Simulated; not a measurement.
**Ti3In under changes of volume**

One of the cells (18.251 Å³/atom); the others are scaled copies at fixed shape and fractional positions:

```
In Ti
1.0
    -2.04427    2.04427    4.36737
     2.04427   -2.04427    4.36737
     2.04427    2.04427   -4.36737
In Ti
1 3
Direct
  0.00000 0.00000 0.00000
  0.50000 0.50000 0.00000
  0.25000 0.75000 0.50000
  0.75000 0.25000 0.50000
```

The cell comes from a database or a generator and needn't be the stable form of this composition.

```yaml
Program: an electronic-structure code
Functional: LDA
Potentials_or_basis: built-in PAW
Cutoff: "420 eV (not typed: the program's choice for these potentials)"
k_mesh: 9 × 9 × 9
Occupations: fermi-dirac, width 0.05 eV
Spin: no spin polarisation
```

```csv
volume (Å³/atom),energy over the lowest point (meV/atom),pressure (GPa)
17.156,0.00,-2.2
17.521,7.91,-4.6
17.886,20.95,-6.7
18.251,38.59,-8.6
18.616,60.35,-10.4
18.981,85.80,-11.9
19.346,?,?
```

Question: What does the run at 19.346 Å³/atom give?

Answer: Energy over the lowest point 114.56 meV/atom; pressure -13.3 GPa.

Worked out: A Birch-Murnaghan fit of order 3 (a polynomial in V^(-2/3)) to the other rows has its minimum at 16.84 Å³/atom, just outside them, with B0 = V·E''(V) = 127 GPa and B' = 4.1 at fixed shape and positions, which overstates the stiffness. It gives 114.56 meV/atom at 19.346 Å³/atom, against the run's 114.56, and -dE/dV = -13.3 GPa, against -13.3.

Energies are extrapolated to zero smearing.

Caveats: the PAW data sets come from PBE, with cores solved anew for the run's functional, which leaves a small shift of forces and pressure.

Timing: 7 timed runs behind this (LDA single point; inputs of 4 atoms) took 6 to 8.1 s of wall time each (median 7.3 s), on 2 threads of Arm Neoverse V1. Launch command: `dft run input.yaml --threads 2 --pin off --max-ram 5632MiB --backend cpu --events-out ev --progress --plain --runs-dir out`. The hosts were shared, so the times are rough. The program was a development build.
